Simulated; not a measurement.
## BeNi under changes of volume

One of the cells (8.657 Å³/atom); the others are scaled copies at fixed shape and fractional positions:

```
Ni Be
1.0
     2.58700    0.00000    0.00000
     0.00000    2.58700    0.00000
     0.00000    0.00000    2.58700
Ni Be
1 1
Direct
  0.50000 0.50000 0.50000
  0.00000 0.00000 0.00000
```

The cell comes from a database or a generator and needn't be the stable form of this composition.

```yaml
Program: an electronic-structure code
Functional: PBE
Potentials_or_basis: built-in PAW
Cutoff: "420 eV (not typed: the program's choice for these potentials)"
k_mesh: 10 × 10 × 10
Occupations: fermi-dirac, width 0.05 eV
Spin: collinear spin, ferromagnetic start
Starting_moments: "[1.0, 0.0] μB"
```

```csv
volume (Å³/atom),energy over the lowest point (meV/atom),pressure (GPa)
8.137,44.42,20.1
8.311,25.64,14.8
8.484,12.32,10.0
8.657,3.94,5.6
8.830,0.00,1.7
9.003,0.10,-1.8
9.176,?,?
```

**Question.** What does the run at 9.176 Å³/atom give?

**Answer.** Energy over the lowest point 3.84 meV/atom; pressure -5.0 GPa.

Worked out: A Birch-Murnaghan fit of order 3 (a polynomial in V^(-2/3)) to the other rows has its minimum at 8.91 Å³/atom with B0 = V·E''(V) = 185 GPa and B' = 3.8. It gives 3.90 meV/atom at 9.176 Å³/atom, against the run's 3.84, and -dE/dV = -5.1 GPa, against -5.0.

Energies are extrapolated to zero smearing.

Caveats: the starting moments weren't kept.

Cost: 7 timed runs behind this (PBE single point; inputs of 2 atoms) took 2.4 to 3.2 s of wall time each (median 2.7 s), on 2 threads of Intel Xeon at 2.7 GHz. Launch command: `dft run input.yaml --threads 2 --pin off --max-ram 5120MiB --backend cpu --events-out ev --progress --plain --runs-dir out`. The hosts were shared, and the program was a development build.
